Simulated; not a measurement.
# Electric field gradients in BaTiO3

The cell is a structure deposited in the COD, ions relaxed with PBE at fixed cell.

```
Ba Ti O
1.0
     2.82767    1.63255    2.31773
    -2.82767    1.63255    2.31773
     0.00000   -3.26511    2.31773
Ba Ti O
1 1 3
Direct
  0.99805 0.99805 0.99805
  0.48636 0.48636 0.48636
  0.51010 0.51010 0.01669
  0.01669 0.51010 0.51010
  0.51010 0.01669 0.51010
```

Atoms are numbered from 1 in the order listed; like atoms form one site, named after its first atom.

Computed with an electronic-structure code: DFT, PBE, plane waves and PAW, scalar-relativistic, 420 eV cutoff, Γ-centred 8×8×8 k-points, Fermi–Dirac smearing 0.02 eV.

V_zz is the principal component of the electric field gradient with the largest magnitude, η = (V_xx − V_yy)/V_zz and C_Q = eQV_zz/h. ν_Q = 3|C_Q|/[2I(2I − 1)].

¹³⁵Ba: I = 3/2, Q = 153.0 mb; 47Ti: I = 5/2, Q = 302.0 mb; 17O: I = 5/2, Q = -25.58 mb. Nuclear quadrupole moments: year-2017 set (Pyykkö).

| site | atoms (order as listed) | first shell | C_Q (MHz) | η | ν_Q (MHz) |
| --- | --- | --- | --- | --- | --- |
| Ba | 1 | 12 O at 2.77–2.90 Å | 1.14 | 0.00 | 0.570 |
| Ti | 2 | 6 O at 1.88–2.13 Å | 7.81 | 0.00 | 1.17 |
| O | 3, 4, 5 | 2 Ti at 1.88–2.13 Å, angle 172°; also 4 Ba at 2.77–2.90 Å | -1.37 | 0.01 | 0.205 |

An axis of threefold or higher order runs through Ba and Ti, so V_zz lies along it and η is zero. At O V_zz points along the line of its two bonds (within 3°).

At this cell the principal stresses reach 5 GPa in size with PBE, which can matter for small gradients. Without spin–orbit coupling (the program notes it for Ba) the gradients can shift by some per cent, and by up to a factor of two, as the program warns.

The run behind this (5 atoms in its input) took 48 s of wall time on one thread of Intel Xeon Platinum 8488C (Sapphire Rapids), with a peak memory of 0.54 GiB. Launch command: `dft run input.yaml --threads 1 --pin off --max-ram 3072MiB --backend cpu --events-out ev --progress --plain --runs-dir out`. The host was shared, and the program was a development build.
